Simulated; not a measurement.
C on an As site in GaAs

Computed with DFT LDA, scalar-relativistic, plane waves, PAW. Settings: 420 eV cutoff, 2×2×2 k-mesh, Gaussian smearing of 0.02 eV, collinear spin in charge 0 alone.

Host crystal, relaxed:

```
Ga As
1.0
     0.00000    2.80169    2.80169
     2.80169    0.00000    2.80169
     2.80169    2.80169    0.00000
Ga As
1 1
Cartesian
  0.0000 0.0000 0.0000
  4.2025 4.2025 4.2025
```

Supercell of 54 atoms, rows in host cell vectors: 0 3 0; 0 0 3; 3 0 0. Atoms relax at the host's cell from a start displaced at random by 0.06 Å near the defect, so other minima may exist. The cell is small, so energies carry finite-size errors of tenths of an eV. The host's Kohn–Sham gap is 0.49 eV. Charged cells are corrected for image charges with the computed static dielectric tensor (mean 15.8) and aligned with the host's potential at far atoms (alignment terms reach 0.15 eV; the program doubts the alignment in some charges, where it is up to 0.15 eV). No band-filling term is added, and the Fermi level counts from the host's valence band top.

Starting moments were lost in some runs.

Defect: C on an As site set at (0.750, 0.750, 0.750) of the host cell. Before relaxation its nearest neighbours are 4 Ga at 2.43 Å.

| charge | over the neutral state (eV) | moment (μB) | largest move (Å) | atoms near the site |
| --- | --- | --- | --- | --- |
| 0 | 0.00 | 0.00 | 0.39 | 4 Ga at 2.04 Å |
| -1 | 0.04 | 0.00 | 0.39 | 4 Ga at 2.04 Å |

Among the charges computed the stable one is 0 at the valence band top, changing to -1 at 0.04 eV. In charge 0 the cell has partly filled bands: a level of the defect may be part filled, the carrier may sit in the host's bands, or levels may cross between the k points, so transitions that involve it are doubtful. Without the alignment that the program doubts, the level (0/-1) would lie at -0.11 eV, outside the gap, so these runs don't decide whether the defect changes charge there.

Cost: 3 runs of about 3.9 core-hours in all, on Intel Xeon Processor @ 2.50GHz (Skylake/Cascade Lake) (shared hosts).